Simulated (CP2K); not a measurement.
TaN:

```
CELL_PARAMETERS angstrom
5.51034 0.00000 0.00000
-2.53023 4.31421 0.00000
-0.66359 0.46453 2.79611
ATOMIC_POSITIONS crystal
Ta 0.33419 0.66670 0.49934
Ta 0.66628 0.33385 0.50213
Ta 0.99708 0.99648 0.99916
N 0.39061 0.99966 0.99680
N 0.60955 0.60773 0.99838
N 0.00229 0.39559 0.00419
```

Base run:

| Property | Result |
| --- | --- |
| Program | CP2K 2026.2 |
| Functional | LDA |
| Potentials or basis | POTENTIAL_UZH Ta GTH-PBE-q13, N GTH-PBE-q5; DZVP-MOLOPT-PBE-GTH basis |
| Density cutoff | 9184 eV |
| k mesh | 6 × 6 × 9 |
| Occupations | fermi-dirac, width 0.05 eV |
| Spin | no spin polarisation |

Its results: band gap on the k mesh none (metal or under the smearing width); pressure 22.0 GPa.

After a change of settings the same cell gave: band gap on the k mesh none (metal or under the smearing width); pressure 42.5 GPa. Which change was it?
A. functional from LDA to BLYP
B. functional from LDA to TPSS
C. functional from LDA to PBEsol
D. functional from LDA to PBE

A.

BLYP binds less tightly than LDA, so the same cell stands under more pressure.

Caveats: the potentials were made for another functional, which shifts forces and pressure; the basis of atomic orbitals isn't converged, which shifts pressures, moduli and gaps; spin-orbit coupling is left out, which moves the levels of the heavy elements (some runs); the pressure on the cell as given is tens of GPa (some runs).

Time and hardware: 7 timed runs behind this (inputs of 6 atoms) needed 2.4 to 5.6 min of wall time each (median 2.8 min), on one thread of Arm Neoverse V2. For example: LDA band structure, 2.4 min; PBEsol band structure, 2.5 min; PBE single point, 2.7 min; BLYP single point, 2.9 min; TPSS band structure, 5.6 min. The times give a sense of scale, and aren't a controlled comparison. The hosts were shared with other jobs, which can slow a run.
